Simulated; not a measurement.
# Electric field gradients in Ta5Si3

The cell is a COD entry whose atoms were relaxed with PBE, the cell held.

```cif
data_Ta5Si3
_symmetry_space_group_name_H-M 'I4/mcm'
_symmetry_Int_Tables_number 140
_cell_length_a 6.5170
_cell_length_b 6.5170
_cell_length_c 11.8730
_cell_angle_alpha 90.000
_cell_angle_beta 90.000
_cell_angle_gamma 90.000
loop_
_atom_site_label
_atom_site_type_symbol
_atom_site_symmetry_multiplicity
_atom_site_Wyckoff_symbol
_atom_site_fract_x
_atom_site_fract_y
_atom_site_fract_z
Ta1 Ta 16 l 0.1646 0.6646 0.1503
Ta9 Ta 4 c 0.0000 0.0000 0.0000
Si11 Si 4 a 0.0000 0.0000 0.2500
Si13 Si 8 h 0.8699 0.3699 0.5000
```

One atom of each set is listed; the run and its k-mesh use a cell of 16 atoms with edges of 7.52, 7.52, 7.52 Å.

Method: Kohn–Sham DFT, r2SCAN, plane waves and PAW, scalar-relativistic, 500 eV cutoff, Γ-centred 8×8×8 k-points, Fermi–Dirac smearing 0.05 eV.

Conventions: |V_zz| ≥ |V_yy| ≥ |V_xx|, η = (V_xx − V_yy)/V_zz, C_Q = eQV_zz/h.

181Ta: I = 7/2, Q = 3170 mb. Q values from Pyykkö, Mol. Phys. 116, 1328 (2018).

```tsv
site	atoms	first shell	V_zz (10²¹ V/m²)	η	C_Q (MHz)
Ta1	8	5 Si at 2.60–2.71 Å, 6 Ta at 2.84–3.19 Å; also 5 Ta at 3.44–3.57 Å	-8.97	0.76	-688
Ta9	2	6 Si at 2.56–2.97 Å, 8 Ta at 3.02 Å	12.42	0.00	952
Si11	2	10 Ta at 2.71–2.97 Å	1.86	0.00	–
Si13	4	1 Si at 2.40 Å, 8 Ta at 2.56–2.63 Å	2.27	0.63	–
```

An axis of threefold or higher order runs through Ta9 and Si11, so V_zz lies along it and η is zero. At Si13 V_zz points along its shortest bond, to Si (within 1°).

Si has no stable isotope with a ground-state quadrupole moment in the table, so no C_Q is given.

The run finds no gap above 0.1 eV (a metal, or nearly one), so the gradients can move by 10 % or more with the k-mesh. Without spin–orbit coupling the gradients at and beside Ta can be off by some per cent, at some sites by more. With these PAW files V_zz is typically within 2 to 3 % of all-electron values, but misses above 10 % occur on Ta.

Cost: the run behind this (16 atoms in its input) needed 42 s of wall time on 4 threads of Intel Xeon Platinum 8488C (Sapphire Rapids), with a peak memory of 2.5 GiB. Launch command: `dft run input.yaml --threads 4 --pin off --max-ram 8192MiB --backend cpu --events-out ev --progress --plain --runs-dir out`. The host was shared, so the time is rough. The program was a development build.
